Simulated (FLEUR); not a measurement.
# TiW (Cmmm) in FLEUR: notebook

Runs on TiW. Level: r2SCAN. Tasks: band structure, equation of state.

Everything below comes from runs of FLEUR MaX-R8.1 (later development tree). Logs are shortened: lines on timing, memory, paths and dates and some standing lists are left out, and cuts for length are marked.

## 1. Starting point

The structure is orthorhombic, space group Cmmm (No. 65). The conventional cell has a = 3.187 Å, b = 4.509 Å, c = 4.468 Å, α = 90.00°, β = 90.00°, γ = 90.00°. W (site symmetry mmm) is surrounded by 4 Ti at 2.74 Å and 4 W at 2.76 Å. Ti (site symmetry mmm) has 4 W at 2.74 Å and 4 Ti at 2.76 Å as nearest neighbours.

The cell comes from a database or a generator and needn't be the stable form of this composition.

## 2. Band structure, r2SCAN

The input, inp.xml:

```xml
<?xml version="1.0" encoding="UTF-8" standalone="no"?>
<fleurInput fleurInputVersion="0.39">
   <comment>
      TiW                                                                                                 
   </comment>
   <calculationSetup>
      <cutoffs Kmax="4.56" Gmax="14.1" GmaxXC="14.1" numbands="0"/>
      <scfLoop itmax="80" minDistance="0.0001" maxIterBroyd="30" imix="Anderson" alpha="0.05" precondParam="0.0" spinf="2.0" sdNocoIR="T"/>
      <coreElectrons ctail="F" frcor="F" kcrel="0" coretail_lmax="0"/>
      <xcFunctional name="LibXC" relativisticCorrections="F">
         <LibXCName exchange="mgga_x_r2scan" correlation="mgga_c_r2scan"/>
         <AuxGGA exchange="117" correlation="130"/>
      </xcFunctional>
      <magnetism jspins="1"/>
      <soc l_soc="F" theta="0.0" phi="0.0" spav="F"/>
      <expertModes spex="0" secvar="F"/>
      <geometryOptimization l_f="F" forcealpha="1.0" forcemix="BFGS" epsdisp="0.00001" epsforce="0.00001"/>
      <ldaU l_linMix="F" mixParam="0.05" spinf="1.0"/>
   </calculationSetup>
   <cell>
      <bzIntegration valenceElectrons="40.0" mode="hist" fermiSmearingEnergy="0.00183747">
         <kPointListSelection listName="default-1"/>
         <!-- k-points included here -->
         <xi:include xmlns:xi="http://www.w3.org/2001/XInclude" href="kpts.xml"> </xi:include>
      </bzIntegration>
      <!-- symmetry operations included here -->
[... 33 lines left out ...]
         </electronConfig>
         <energyParameters s="4" p="4" d="3" f="4"/>
         <lo type="SCLO" l="0" n="3" eDeriv="0"/>
         <lo type="SCLO" l="1" n="3" eDeriv="0"/>
         <lo type="SCLO" l="1" n="3" eDeriv="1"/>
         <lo type="SCLO" l="2" n="3" eDeriv="2"/>
         <lo type="SCLO" l="3" n="4" eDeriv="2"/>
      </species>
   </atomSpecies>
   <atomGroups>
      <atomGroup species="Tungsten (W)">
         <relPos label="                   1">1.000/2.000 1.000/2.000 1.000/2.000</relPos>
         <force calculate="T" relaxXYZ="TTT"/>
      </atomGroup>
      <atomGroup species="Titanium (Ti)">
         <relPos label="                   2">.0000000000 .0000000000 .0000000000</relPos>
         <force calculate="T" relaxXYZ="TTT"/>
      </atomGroup>
   </atomGroups>
   <output dos="F" band="F" slice="F">
      <checks vchk="F" cdinf="F"/>
      <bandDOS minEnergy="-.5*Htr" maxEnergy="0.5*Htr" sigma="0.015" storeEVData="T"/>
      <vacuumDOS vacdos="F" integ="F" star="F" nstars="0" locx1="0.0" locy1="0.0" locx2="0.0" locy2="0.0" nstm="0" tworkf="0.0"/>
      <unfoldingBand unfoldBand="F" supercellX="1" supercellY="1" supercellZ="1"/>
      <plotting iplot="0" polar="F">
         <plot TwoD="T" vec1="  1.0  0.0  0.0" vec2="  0.0  1.0  0.0" vec3="  0.0  0.0  1.0" zero="  0.0  0.0  0.0" file="plot"/>
      </plotting>
      <chargeDensitySlicing numkpt="0" minEigenval="0.0" maxEigenval="0.0" nnne="0" pallst="F"/>
      <specialOutput eonly="F"/>
      <moessbauerParams electricFieldGradient="T" isomerShift="T" coreHyperfine="T" valenceHyperfine="T"/>
      <magneticCircularDichroism mcd="F" energyLo="-10.0" energyUp="0.0"/>
   </output>
  <!-- We include the file relax.xml here to enable relaxations (see documentation) -->
  <xi:include xmlns:xi="http://www.w3.org/2001/XInclude" href="relax.xml"> <xi:fallback/> </xi:include>
</fleurInput>
```

The input, crystal.txt:

```
TiW
&input cartesian=F /
1.5937252200  -2.2546343387  0.0000000000
1.5937252200  2.2546343387  0.0000000000
0.0000000000  0.0000000000  4.4681168022
1.8897261246
1.0 1.0 1.0

2
74 0.5000000000  0.5000000000  0.5000000000
22 0.0000000000  0.0000000000  0.0000000000

&kpt div1=10 div2=10 div3=6 gamma=T /
```

The input, inp.xml (bands):

```
<?xml version="1.0" encoding="UTF-8" standalone="no"?>
<fleurInput fleurInputVersion="0.39">
   <comment>
      TiW                                                                                                 
   </comment>
   <calculationSetup>
      <cutoffs Kmax="4.56" Gmax="14.1" GmaxXC="14.1" numbands="0"/>
      <scfLoop itmax="80" minDistance="0.0001" maxIterBroyd="30" imix="Anderson" alpha="0.05" precondParam="0.0" spinf="2.0" sdNocoIR="T"/>
      <coreElectrons ctail="F" frcor="F" kcrel="0" coretail_lmax="0"/>
      <xcFunctional name="LibXC" relativisticCorrections="F">
         <LibXCName exchange="mgga_x_r2scan" correlation="mgga_c_r2scan"/>
         <AuxGGA exchange="117" correlation="130"/>
      </xcFunctional>
      <magnetism jspins="1"/>
      <soc l_soc="F" theta="0.0" phi="0.0" spav="F"/>
      <expertModes spex="0" secvar="F"/>
      <geometryOptimization l_f="F" forcealpha="1.0" forcemix="BFGS" epsdisp="0.00001" epsforce="0.00001"/>
      <ldaU l_linMix="F" mixParam="0.05" spinf="1.0"/>
   </calculationSetup>
   <cell>
      <bzIntegration valenceElectrons="40.0" mode="hist" fermiSmearingEnergy="0.00183747">
         <kPointListSelection listName="path-1"/>
         <!-- k-points included here -->
         <xi:include xmlns:xi="http://www.w3.org/2001/XInclude" href="kpts.xml"> </xi:include>
      </bzIntegration>
      <!-- symmetry operations included here -->
[... 34 lines left out ...]
         <energyParameters s="4" p="4" d="3" f="4"/>
         <lo type="SCLO" l="0" n="3" eDeriv="0"/>
         <lo type="SCLO" l="1" n="3" eDeriv="0"/>
         <lo type="SCLO" l="1" n="3" eDeriv="1"/>
         <lo type="SCLO" l="2" n="3" eDeriv="2"/>
         <lo type="SCLO" l="3" n="4" eDeriv="2"/>
      </species>
   </atomSpecies>
   <atomGroups>
      <atomGroup species="Tungsten (W)">
         <relPos label="                   1">1.000/2.000 1.000/2.000 1.000/2.000</relPos>
         <force calculate="T" relaxXYZ="TTT"/>
      </atomGroup>
      <atomGroup species="Titanium (Ti)">
         <relPos label="                   2">.0000000000 .0000000000 .0000000000</relPos>
         <force calculate="T" relaxXYZ="TTT"/>
      </atomGroup>
   </atomGroups>
   <output dos="F" band="T" slice="F">
      <checks vchk="F" cdinf="F"/>
      <bandDOS minEnergy="-.5*Htr" maxEnergy="0.5*Htr" sigma="0.015" storeEVData="T"/>
      <vacuumDOS vacdos="F" integ="F" star="F" nstars="0" locx1="0.0" locy1="0.0" locx2="0.0" locy2="0.0" nstm="0" tworkf="0.0"/>
      <unfoldingBand unfoldBand="F" supercellX="1" supercellY="1" supercellZ="1"/>
      <plotting iplot="0" polar="F">
         <plot TwoD="T" vec1="  1.0  0.0  0.0" vec2="  0.0  1.0  0.0" vec3="  0.0  0.0  1.0" zero="  0.0  0.0  0.0" file="plot"/>
      </plotting>
      <chargeDensitySlicing numkpt="0" minEigenval="0.0" maxEigenval="0.0" nnne="0" pallst="F"/>
      <specialOutput eonly="F"/>
      <moessbauerParams electricFieldGradient="T" isomerShift="T" coreHyperfine="T" valenceHyperfine="T"/>
      <magneticCircularDichroism mcd="F" energyLo="-10.0" energyUp="0.0"/>
   </output>
  <!-- We include the file relax.xml here to enable relaxations (see documentation) -->
  <xi:include xmlns:xi="http://www.w3.org/2001/XInclude" href="relax.xml"> <xi:fallback/> </xi:include>
</fleurInput>
```

Potentials or basis: all-electron, FLAPW.

Launch:

```
inpgen -f crystal.txt -profile fastHighL
# inp.xml edited to the form shown
fleur_MPI
fleur_MPI   # second run, on inp.xml (bands)
```

The log of the run:

```text
Welcome to FLEUR        (www.flapw.de)
      MaX-Release 8.1          (www.max-centre.eu)
 func_ids         498         497         498         497
 MetaGGA potential functional detected - V_tau will be computed
 Auxiliary Potential for radial basis: exchange=         117  correlation=         130
The functional 'Re-regularized SCAN exchange by Furness et al' is an exchange functional, it belongs to the 'MGGA' family and is defined in the reference(s):
[1] J. W. Furness, A. D. Kaplan, J. Ning, J. P. Perdew, and J. Sun.,  J. Phys. Chem. Lett. 11, 8208-8215 (2020)
[2] J. W. Furness, A. D. Kaplan, J. Ning, J. P. Perdew, and J. Sun.,  J. Phys. Chem. Lett. 11, 9248-9248 (2020)
The functional 'Re-regularized SCAN correlation by Furness et al' is a correlation functional, it belongs to the 'MGGA' family and is defined in the reference(s):
[1] J. W. Furness, A. D. Kaplan, J. Ning, J. P. Perdew, and J. Sun.,  J. Phys. Chem. Lett. 11, 8208-8215 (2020)
[2] J. W. Furness, A. D. Kaplan, J. Ning, J. P. Perdew, and J. Sun.,  J. Phys. Chem. Lett. 11, 9248-9248 (2020)
 Using same functional for VXC and EXC

 ========== k-point set info ==========
 Selected k-point list: default-1
 k-point list type: mesh
 10 x 10 x 6
 Number of k points: 124

 ------------Calculation Setup---------------------------
 Number of MPI-tasks      :            1
 Number of PE/node        :            1
 Number of OMP-threads    :            1
 Most efficient MPI parallelization for:
           1           2           4          31          62         124
 Additional eigenvalue parallelization possible
 Number of basis functions:          426
 Approximate size of matrices (H+S) per k-point:         0.003 GB
 --------------------------------------------------------
The functional 'Hammer, Hansen, and Norskov' is an exchange functional, it belongs to the 'GGA' family and is defined in the reference(s):
[1] B. Hammer, L. B. Hansen, and J. K. Nørskov.,  Phys. Rev. B 59, 7413 (1999)
The functional 'Perdew, Burke & Ernzerhof' is a correlation functional, it belongs to the 'GGA' family and is defined in the reference(s):
[1] J. P. Perdew, K. Burke, and M. Ernzerhof.,  Phys. Rev. Lett. 77, 3865 (1996)
[2] J. P. Perdew, K. Burke, and M. Ernzerhof.,  Phys. Rev. Lett. 78, 1396 (1997)
 Using same functional for VXC and EXC
 Using auxiliary GGA potential for the first iteration of MetaGGA calculation.
 Reset of history
 Reset of history
 Iteration:     1   Distance:      43.96694691 me/bohr^3
The functional 'Hammer, Hansen, and Norskov' is an exchange functional, it belongs to the 'GGA' family and is defined in the reference(s):
[1] B. Hammer, L. B. Hansen, and J. K. Nørskov.,  Phys. Rev. B 59, 7413 (1999)
The functional 'Perdew, Burke & Ernzerhof' is a correlation functional, it belongs to the 'GGA' family and is defined in the reference(s):
[1] J. P. Perdew, K. Burke, and M. Ernzerhof.,  Phys. Rev. Lett. 77, 3865 (1996)
[2] J. P. Perdew, K. Burke, and M. Ernzerhof.,  Phys. Rev. Lett. 78, 1396 (1997)
 Using same functional for VXC and EXC
 Iteration:     2   Distance:      41.79217416 me/bohr^3
The functional 'Hammer, Hansen, and Norskov' is an exchange functional, it belongs to the 'GGA' family and is defined in the reference(s):
[1] B. Hammer, L. B. Hansen, and J. K. Nørskov.,  Phys. Rev. B 59, 7413 (1999)
The functional 'Perdew, Burke & Ernzerhof' is a correlation functional, it belongs to the 'GGA' family and is defined in the reference(s):
[1] J. P. Perdew, K. Burke, and M. Ernzerhof.,  Phys. Rev. Lett. 77, 3865 (1996)
[2] J. P. Perdew, K. Burke, and M. Ernzerhof.,  Phys. Rev. Lett. 78, 1396 (1997)
 Using same functional for VXC and EXC
 Iteration:     3   Distance:      39.55924270 me/bohr^3
The functional 'Hammer, Hansen, and Norskov' is an exchange functional, it belongs to the 'GGA' family and is defined in the reference(s):
[1] B. Hammer, L. B. Hansen, and J. K. Nørskov.,  Phys. Rev. B 59, 7413 (1999)
The functional 'Perdew, Burke & Ernzerhof' is a correlation functional, it belongs to the 'GGA' family and is defined in the reference(s):
[1] J. P. Perdew, K. Burke, and M. Ernzerhof.,  Phys. Rev. Lett. 77, 3865 (1996)
[2] J. P. Perdew, K. Burke, and M. Ernzerhof.,  Phys. Rev. Lett. 78, 1396 (1997)
 Using same functional for VXC and EXC
 Iteration:     4   Distance:      16.04923869 me/bohr^3
The functional 'Hammer, Hansen, and Norskov' is an exchange functional, it belongs to the 'GGA' family and is defined in the reference(s):
[1] B. Hammer, L. B. Hansen, and J. K. Nørskov.,  Phys. Rev. B 59, 7413 (1999)
The functional 'Perdew, Burke & Ernzerhof' is a correlation functional, it belongs to the 'GGA' family and is defined in the reference(s):
[1] J. P. Perdew, K. Burke, and M. Ernzerhof.,  Phys. Rev. Lett. 77, 3865 (1996)
[2] J. P. Perdew, K. Burke, and M. Ernzerhof.,  Phys. Rev. Lett. 78, 1396 (1997)
 Using same functional for VXC and EXC
 Iteration:     5   Distance:       9.38053762 me/bohr^3
The functional 'Hammer, Hansen, and Norskov' is an exchange functional, it belongs to the 'GGA' family and is defined in the reference(s):
[1] B. Hammer, L. B. Hansen, and J. K. Nørskov.,  Phys. Rev. B 59, 7413 (1999)
The functional 'Perdew, Burke & Ernzerhof' is a correlation functional, it belongs to the 'GGA' family and is defined in the reference(s):
[1] J. P. Perdew, K. Burke, and M. Ernzerhof.,  Phys. Rev. Lett. 77, 3865 (1996)
[2] J. P. Perdew, K. Burke, and M. Ernzerhof.,  Phys. Rev. Lett. 78, 1396 (1997)
 Using same functional for VXC and EXC
 Iteration:     6   Distance:       7.93169660 me/bohr^3
The functional 'Hammer, Hansen, and Norskov' is an exchange functional, it belongs to the 'GGA' family and is defined in the reference(s):
[1] B. Hammer, L. B. Hansen, and J. K. Nørskov.,  Phys. Rev. B 59, 7413 (1999)
The functional 'Perdew, Burke & Ernzerhof' is a correlation functional, it belongs to the 'GGA' family and is defined in the reference(s):
[1] J. P. Perdew, K. Burke, and M. Ernzerhof.,  Phys. Rev. Lett. 77, 3865 (1996)
[2] J. P. Perdew, K. Burke, and M. Ernzerhof.,  Phys. Rev. Lett. 78, 1396 (1997)
 Using same functional for VXC and EXC
[... 47 lines left out ...]
[2] J. P. Perdew, K. Burke, and M. Ernzerhof.,  Phys. Rev. Lett. 78, 1396 (1997)
 Using same functional for VXC and EXC
 Iteration:    14   Distance:       0.00873807 me/bohr^3
The functional 'Hammer, Hansen, and Norskov' is an exchange functional, it belongs to the 'GGA' family and is defined in the reference(s):
[1] B. Hammer, L. B. Hansen, and J. K. Nørskov.,  Phys. Rev. B 59, 7413 (1999)
The functional 'Perdew, Burke & Ernzerhof' is a correlation functional, it belongs to the 'GGA' family and is defined in the reference(s):
[1] J. P. Perdew, K. Burke, and M. Ernzerhof.,  Phys. Rev. Lett. 77, 3865 (1996)
[2] J. P. Perdew, K. Burke, and M. Ernzerhof.,  Phys. Rev. Lett. 78, 1396 (1997)
 Using same functional for VXC and EXC
 Iteration:    15   Distance:       0.00267399 me/bohr^3
The functional 'Hammer, Hansen, and Norskov' is an exchange functional, it belongs to the 'GGA' family and is defined in the reference(s):
[1] B. Hammer, L. B. Hansen, and J. K. Nørskov.,  Phys. Rev. B 59, 7413 (1999)
The functional 'Perdew, Burke & Ernzerhof' is a correlation functional, it belongs to the 'GGA' family and is defined in the reference(s):
[1] J. P. Perdew, K. Burke, and M. Ernzerhof.,  Phys. Rev. Lett. 77, 3865 (1996)
[2] J. P. Perdew, K. Burke, and M. Ernzerhof.,  Phys. Rev. Lett. 78, 1396 (1997)
 Using same functional for VXC and EXC
 Iteration:    16   Distance:       0.00060205 me/bohr^3
The functional 'Hammer, Hansen, and Norskov' is an exchange functional, it belongs to the 'GGA' family and is defined in the reference(s):
[1] B. Hammer, L. B. Hansen, and J. K. Nørskov.,  Phys. Rev. B 59, 7413 (1999)
The functional 'Perdew, Burke & Ernzerhof' is a correlation functional, it belongs to the 'GGA' family and is defined in the reference(s):
[1] J. P. Perdew, K. Burke, and M. Ernzerhof.,  Phys. Rev. Lett. 77, 3865 (1996)
[2] J. P. Perdew, K. Burke, and M. Ernzerhof.,  Phys. Rev. Lett. 78, 1396 (1997)
 Using same functional for VXC and EXC
 Iteration:    17   Distance:       0.00079368 me/bohr^3
The functional 'Hammer, Hansen, and Norskov' is an exchange functional, it belongs to the 'GGA' family and is defined in the reference(s):
[1] B. Hammer, L. B. Hansen, and J. K. Nørskov.,  Phys. Rev. B 59, 7413 (1999)
The functional 'Perdew, Burke & Ernzerhof' is a correlation functional, it belongs to the 'GGA' family and is defined in the reference(s):
[1] J. P. Perdew, K. Burke, and M. Ernzerhof.,  Phys. Rev. Lett. 77, 3865 (1996)
[2] J. P. Perdew, K. Burke, and M. Ernzerhof.,  Phys. Rev. Lett. 78, 1396 (1997)
 Using same functional for VXC and EXC
 Iteration:    18   Distance:       0.00009415 me/bohr^3

 ********************************************************************
 Run finished successfully
 Stop message:
   all done
 ********************************************************************
```

Wall time 2.8 min (1 thread of Arm Neoverse V2, shared host); peak memory 0.11 GiB.

What came out:

```
Free energy                                           : -463104.0872 eV
Band gap along the path                               : none (metal or under the smearing width)
Valence electrons inside the program's atomic spheres : W 25.72; Ti 9.88 (radii W 2.42, Ti 2.15 bohr)
```

Levels at the corners of the path, in eV from the Fermi level:
```
point  band 16  band 17  band 18  band 19  band 20  band 21  band 22  band 23
    Γ    -8.07    -4.24    -2.08     0.38     0.57     0.82     1.39     3.12
    X    -3.47    -3.14    -2.85    -1.89    -0.18     2.87     2.95     3.59
    S    -4.18    -2.46    -1.94    -1.55    -0.70    -0.04     2.87     2.88
    R    -4.67    -4.20    -2.02    -0.91     1.20     1.34     3.09     3.24
    A    -2.68    -2.51    -1.77    -1.38    -1.24    -1.01     3.53     3.53
    Z    -6.70    -4.39    -1.75    -0.95     0.28     0.53     2.49     2.64
    Γ    -8.07    -4.24    -2.08     0.38     0.57     0.82     1.39     3.12
    Y    -4.76    -3.89    -3.43    -1.68     1.23     3.29     3.87     4.57
   X1    -3.47    -3.14    -2.85    -1.89    -0.18     2.87     2.95     3.59
   A1    -2.68    -2.51    -1.77    -1.38    -1.24    -1.01     3.53     3.53
    T    -4.05    -2.92    -1.89    -1.27     0.21     1.22     1.28     2.06
    Y    -4.76    -3.89    -3.43    -1.68     1.23     3.29     3.87     4.57
    Z    -6.70    -4.39    -1.75    -0.95     0.28     0.53     2.49     2.64
    T    -4.05    -2.92    -1.89    -1.27     0.21     1.22     1.28     2.06
```

Core levels (eV from the Fermi level):
```
atom                                                                                                                                                                                                           levels
 1 W  1s1/2 -69397.1, 2s1/2 -11964.7, 2p1/2 -11439.1, 2p3/2 -10086.3, 3s1/2 -2750.9, 3p1/2 -2517.3, 3p3/2 -2224.8, 4s1/2 -562.9, 3d3/2 -1832.5, 3d5/2 -1768.8, 4p1/2 -466.0, 4p3/2 -398.3, 4d3/2 -239.5, 4d5/2 -227.0
2 Ti                                                                                                                                                          1s1/2 -4862.9, 2s1/2 -531.1, 2p1/2 -442.1, 2p3/2 -436.3
```

Caveat: the meta-GGA is that of a development version, with a GGA for the radial functions and cores and without core tails; spin-orbit coupling is left out, which moves the levels of the heavy elements.

## 3. Equation of state, r2SCAN, 15.09 Å³/atom (volume scaled by 0.94)

Changes to inp.xml since step 2:

```diff
@@ -6,3 +6,3 @@
    <calculationSetup>
-      <cutoffs Kmax="4.56" Gmax="14.1" GmaxXC="14.1" numbands="0"/>
+      <cutoffs Kmax="4.71" Gmax="14.6" GmaxXC="14.6" numbands="0"/>
       <scfLoop itmax="80" minDistance="0.0001" maxIterBroyd="30" imix="Anderson" alpha="0.05" precondParam="0.0" spinf="2.0" sdNocoIR="T"/>
@@ -27,3 +27,3 @@
       <xi:include xmlns:xi="http://www.w3.org/2001/XInclude" href="sym.xml"> </xi:include>
-      <bulkLattice scale="1.0">
+      <bulkLattice scale="0.9795861087">
          <bravaisMatrix>
@@ -37,3 +37,3 @@
       <species name="Tungsten (W)" element="W" atomicNumber="74">
-         <mtSphere radius="2.42" gridPoints="801" logIncrement="0.017"/>
+         <mtSphere radius="2.34" gridPoints="801" logIncrement="0.017"/>
          <atomicCutoffs lmax="10" lnonsphr="10"/>
@@ -52,3 +52,3 @@
       <species name="Titanium (Ti)" element="Ti" atomicNumber="22">
-         <mtSphere radius="2.15" gridPoints="711" logIncrement="0.017"/>
+         <mtSphere radius="2.08" gridPoints="711" logIncrement="0.017"/>
          <atomicCutoffs lmax="9" lnonsphr="9"/>
```

Potentials or basis: all-electron, FLAPW.

Launch:

```
inpgen -f crystal.txt -profile fastHighL
# inp.xml edited to the form shown
fleur_MPI
```

It took 3 min on 1 thread of Arm Neoverse V2, shared host; peak memory 0.11 GiB.

It converged, with:

```
Free energy                                           : -463104.0159 eV
Band gap on the k mesh                                : none (metal or under the smearing width)
Valence electrons inside the program's atomic spheres : W 25.54; Ti 9.78 (radii W 2.34, Ti 2.08 bohr)
```

Caveat: the meta-GGA is that of a development version, with a GGA for the radial functions and cores and without core tails.

## 4. Equation of state, r2SCAN, 15.41 Å³/atom (volume scaled by 0.96)

Changes to inp.xml since step 3:

```diff
@@ -27,3 +27,3 @@
       <xi:include xmlns:xi="http://www.w3.org/2001/XInclude" href="sym.xml"> </xi:include>
-      <bulkLattice scale="0.9795861087">
+      <bulkLattice scale="0.9864848297">
          <bravaisMatrix>
```

Launch:

```
inpgen -f crystal.txt -profile fastHighL
# inp.xml edited to the form shown
fleur_MPI
```

Run time: 2.9 min. Hardware: 1 thread of Arm Neoverse V2, shared host; peak memory 0.11 GiB.

Results (log left out):

```yaml
Free_energy: -463104.0588 eV
Band_gap_on_the_k_mesh: none (metal or under the smearing width)
Valence_electrons_inside_the_program's_atomic_spheres: W 25.50; Ti 9.76 (radii W 2.34, Ti 2.08 bohr)
```

Caveat: the meta-GGA is that of a development version, with a GGA for the radial functions and cores and without core tails.

[end of part 1 of 2]
